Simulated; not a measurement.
# WO3 (Pmmn): single point with PBE

Aim: the single point of WO3 with PBE.

Program: an electronic-structure code. These are calculated values, not measurements. Logs are shortened: lines on timing, memory, paths and dates and some standing lists are left out, and cuts for length are marked.

### Step 1. The cell of the first run

It takes space group Pmmn (No. 59, orthorhombic). Conventional cell: a = 5.250 Å, b = 5.303 Å, c = 3.935 Å, α = 90.00°, β = 90.00°, γ = 90.00°. W (site symmetry mm2) is surrounded by 5 O at 1.73 to 1.88 Å. Around O (site symmetry mm2) lie 1 W at 1.73 Å. Around O (site symmetry -1) lie 2 W at 1.88 Å.

### Step 2. Single point, PBE (strained by -1 %)

input.yaml

```yaml
crystal:
  lattice:
    - [5.250069, 0.0, 0.0]
    - [0.0, 5.3031, 0.0]
    - [0.0, 0.0, 3.9348]
  atoms:
    - { symbol: W, position: [0.0, 0.5, 0.0664] }
    - { symbol: W, position: [0.5, 0.0, 0.9336] }
    - { symbol: O, position: [0.0, 0.5, 0.506] }
    - { symbol: O, position: [0.5, 0.0, 0.494] }
    - { symbol: O, position: [0.25, 0.25, 0.0] }
    - { symbol: O, position: [0.75, 0.25, 0.0] }
    - { symbol: O, position: [0.75, 0.75, 0.0] }
    - { symbol: O, position: [0.25, 0.75, 0.0] }
hamiltonian:
  xc: pbe
  pseudopotentials: { kind: paw }
kpoints:
  mp_grid: { grid: [4, 4, 5] }
scf:
  occupations: { method: fermi_dirac, width: 0.05 }
output:
  forces: true
  stress: true
  eigenvalues: true
```

Potentials or basis: built-in PAW.

On the command line:

```bash
$ dft run input.yaml --threads 4 --pin off --max-ram 11264MiB --backend cpu --events-out ev --progress --plain --runs-dir out
```

Standard output:

```text
Warning: RAYON_NUM_THREADS=4 ignored (pool sized by the plan → 4); use --threads N
Engine: dft, aarch64-unknown-linux-gnu
Pseudopotentials: kind: paw
Pseudopotential: W, paw, valence charge 14, recommended cutoff 420 eV (normal), W.paw
Pseudopotential: O, paw, valence charge 6, recommended cutoff 420 eV (normal), O.paw
Functional definition: PBE
  parameter kappa = 0.804
  parameter beta = 0.06672455060314922
  exchange = pbe_x(kappa = kappa, mu = beta*pi^2/3)
  correlation = pbe_c(beta = beta)
Crystal: 8 atoms, lattice volume = 109.551 Å³
Basis set: ecut = 420 eV, 2129 PW (Γ), exchange–correlation on 72×72×54 points (8 copies of the dense FFT grid, shifted against one another)
Bands: 40, of which v1, the nominal top of the filled ones, is band 32 counted from 1 (31 counted from 0)
Symmetry: 8 space group operations
Space group: Pmmn (ITA 59), of the structure as read, at distance tolerance 4.8e-5 Å
k-points: 27 of 80
Non-local potential: W, projectors of the file, l = 0: 3, l = 1: 2, l = 2: 2, l = 3: 1
Non-local potential: O, projectors of the file, l = 0: 2, l = 1: 2, l = 2: 1
PAW form: soft (Blöchl's): semilocal exchange-correlation on the pseudo side does not see the compensation charge
PAW one-centre angular grid: W, 590 points (default); XC on 64 Gauss nodes
PAW one-centre angular grid: O, 110 points (default); XC on 64 Gauss nodes
Initial density: superposition of atomic densities (neutral atoms: chi_scale 0, normalization atom), corrected by the library's trained network
Initial wavefunctions: pseudopotential atomic-orbital guess
Functional: x = pbe(κ = 0.804, μ = 0.2195149727645171), c = pbe(β = 0.06672455060314922)
SCF iter   1: F=—  HF=-24176.619488 eV  |F-HF|=—  |Δ(HF+E_count)|=         —  Δρ=2.87e-3  dr2=4.91e-3  ethr=1.77e-3  ⟨swp⟩=6.0  Hψ=4342  notcnv=0  defer=3
preconditioner: auto → Resta (q_TF=auto, 2.495 Å⁻¹)  ε∞=5.4  [insulator: Δε(μ)=0.676 eV  Ē_g=11.669 eV  σ=0.050 eV  W_gap=1.00  n_scr=30 (ndim 8)  ℏωp=24.6 eV  f_vac=0.196  D(μ)=0.01/eV (n_scr^D=0)  ε∞_Penn≈5.4]
SCF iter   2: F=—  HF=-24176.619770 eV  |F-HF|=—  |Δ(HF+E_count)|=   2.82e-4  Δρ=1.62e-3  dr2=1.35e-3  ethr=7.67e-6  ⟨swp⟩=2.0  Hψ=2123  notcnv=0  defer=19
SCF iter   3: F=—  HF=-24176.620076 eV  |F-HF|=—  |Δ(HF+E_count)|=   3.05e-4  Δρ=7.08e-4  dr2=4.51e-4  ethr=2.10e-6  ⟨swp⟩=2.3  Hψ=1653  notcnv=0  defer=7
automatic band count: iteration 3 solves 39 bands in place of 40: the levels show a gap, and the empty bands left out lie too high to hold charge; the band table lists the bands solved (type scf.n_extra_bands for more)
SCF iter   4: F=—  HF=-24176.620128 eV  |F-HF|=—  |Δ(HF+E_count)|=   5.20e-5  Δρ=1.23e-4  dr2=1.64e-5  ethr=7.04e-7  ⟨swp⟩=2.4  Hψ=1713  notcnv=0  defer=7
SCF iter   5: F=—  HF=-24176.619277 eV  |F-HF|=—  |Δ(HF+E_count)|=   8.51e-4  Δρ=4.59e-5  dr2=2.79e-6  ethr=2.57e-8  ⟨swp⟩=2.0  Hψ=1762  notcnv=0  defer=7
SCF iter   6: F=—  HF=-24176.619278 eV  |F-HF|=—  |Δ(HF+E_count)|=   1.19e-6  Δρ=3.37e-5  dr2=9.41e-7  ethr=4.35e-9  ⟨swp⟩=2.0  Hψ=1594  notcnv=0  defer=7
SCF iter   7: F=—  HF=-24176.619278 eV  |F-HF|=—  |Δ(HF+E_count)|=   1.82e-8  Δρ=1.58e-5  dr2=3.05e-7  ethr=1.47e-9  ⟨swp⟩=2.0  Hψ=1667  notcnv=0  defer=7
SCF iter   8: F=-24176.619278 eV  HF=-24176.619278 eV  |F-HF|=1.81e-8  |Δ(HF+E_count)|=   9.70e-9  Δρ=5.51e-6  dr2=4.23e-8  ethr=1.56e-10  ⟨swp⟩=7.6  Hψ=3860  notcnv=0
SCF 1 converged in 8 iterations: F = -24176.619278 eV  dr2 = 4.23e-8
SCF converged after 8 iterations
Free energy (F): -24176.619278 eV
Harris-Foulkes:  -24176.619278 eV  (|F-HF|=1.81e-8)
Internal energy: -24176.619163 eV  (E = F + TS)
E sigma→0 (E₀):  -24176.619221 eV
Entropy (-TS):   -0.000115 eV (-0.014 meV/atom)
Fermi energy:    6.656107 eV
--- Per-component energies (eV) ---
  E_band       = -692.552548
  E_kinetic    = 1947.169772
  E_local      = -5452.402503  (includes V_loc(G=0)·N_el)
  E_nonlocal   = 284.127567
  E_hartree    = 2013.451828
  E_xc         = -972.022349
  E_vxc        = -1035.844586  (∫ρ·V_xc dr)
  E_paw        = -18072.552778  (= ΣΔE_a)
  E_vpaw       = -462.516900  (= ΣTr[D̂ρ^β])
  E_aug_tail   = 0.014793  (compensation charges beyond the density's cutoff)
  E_ewald      = -3924.405494
  E_smearing   = -0.000115  (= −TS)
  E_closure    = 0.000000  (closes the sum)
  Σ components = -24176.619278   (vs F -24176.619278, Δ=0.00e0)
--- Forces (eV/Å), atoms counted from 1 ---
  atom   1  W      0.00000000     0.00000000    -0.57712120
  atom   2  W      0.00000000     0.00000000     0.57712120
  atom   3  O      0.00000000     0.00000000     1.09009165
  atom   4  O      0.00000000     0.00000000    -1.09009165
  atom   5  O      0.00000000     0.00000000     0.00000000
  atom   6  O     -0.00000000    -0.00000000     0.00000000
  atom   7  O      0.00000000     0.00000000     0.00000000
  atom   8  O      0.00000000    -0.00000000     0.00000000
  max |Σ_I F_I| component: 3.16e-30 eV/Å
--- Stress (GPa, compression-positive) ---
       10.709032       0.000000       0.000000
        0.000000       9.292702       0.000000
        0.000000       0.000000      10.792653
  P = ⅓ Tr σ = 10.2648 GPa (102.648 kbar)
--- Band table (eV; the first three rows and the last of 27) ---
  k-point 0: bands = ["-68.3158", "-68.3153", "-32.7258", "-32.7210", "-32.6574", "-32.6563", "-32.5778", "-32.5769", "-12.2743", "-11.4809", "-11.4674", "-11.3006", "-10.2044", "-10.1757", "-0.9631", "-0.6094", "0.5667", "2.1335", "2.1757", "3.0379", "3.3526", "3.3751", "3.4544", "3.4573", "3.7440", "4.6742", "4.6835", "4.7369", "5.0545", "5.1117", "5.2088", "6.3145", "6.9867", "8.0044", "8.0112", "11.3847", "11.4444", "11.4825", "11.9218"]
  k-point 1: bands = ["-68.3158", "-68.3153", "-32.7424", "-32.7373", "-32.6565", "-32.6554", "-32.5770", "-32.5761", "-12.1643", "-11.4621", "-11.1485", "-11.0711", "-10.1983", "-10.1696", "-0.9624", "-0.6113", "0.5945", "1.4320", "1.4664", "1.7396", "2.2575", "3.1851", "3.1904", "3.5796", "3.6052", "4.3337", "4.9762", "5.0664", "5.0866", "5.1366", "5.2216", "6.3173", "6.9914", "8.8516", "8.8569", "11.6035", "11.6369", "11.9192", "12.0909"]
  k-point 2: bands = ["-68.3157", "-68.3152", "-32.7691", "-32.7634", "-32.6550", "-32.6539", "-32.5757", "-32.5749", "-12.0481", "-11.4534", "-10.5766", "-10.5121", "-10.1883", "-10.1598", "-0.9616", "-0.6469", "-0.0201", "0.2088", "0.6400", "0.7660", "0.7987", "2.7856", "2.7922", "3.5349", "3.5742", "4.0257", "4.8537", "5.1049", "5.1967", "5.8493", "5.8563", "6.3212", "6.9983", "10.0830", "10.0853", "11.9144", "12.0147", "12.0406", "12.0887"]
  k-point 26: bands = ["-68.3154", "-68.3154", "-32.7662", "-32.7662", "-32.6593", "-32.6593", "-32.5709", "-32.5709", "-11.7259", "-11.7259", "-10.5408", "-10.5408", "-10.2169", "-10.2169", "-0.8179", "-0.8179", "0.0817", "0.0817", "0.7195", "0.7195", "2.6650", "2.6650", "2.8369", "2.8369", "3.9684", "3.9684", "4.2508", "4.2508", "4.4802", "4.4802", "5.8267", "5.8267", "10.1214", "10.1214", "10.5267", "10.5267", "12.0119", "12.0119", "13.3670"]
```

It took 2.5 s on 4 threads of Arm Neoverse V1, shared host; peak memory 0.43 GiB.

Results:

| Property | Result |
| --- | --- |
| Free energy | -24176.6193 eV |
| Pressure | 10.3 GPa |
| Largest force | 1.090 eV/Å |
| Band gap on the k mesh | 0.67 eV, indirect (least direct gap 0.67 eV) |

Forces on the atoms (eV/Å):
```
W    0.000  0.000 -0.577
W    0.000  0.000  0.577
O    0.000  0.000  1.090
O    0.000  0.000 -1.090
O    0.000  0.000  0.000
O    0.000  0.000  0.000
O    0.000  0.000  0.000
O    0.000  0.000  0.000
```

Caveat: odd divisions of the mesh miss points on the zone boundary, where band edges often lie, so the gap on the mesh can be too wide; the pressure holds a Pulay correction of +0.7 GPa for the finite cutoff; spin-orbit coupling is left out, which moves the levels of the heavy elements; the cell was measured hot, at 1200 K; forces of over 1 eV/Å show positions far from the minimum, so gaps and moduli don't describe the material at rest. A k mesh can miss the band edges.
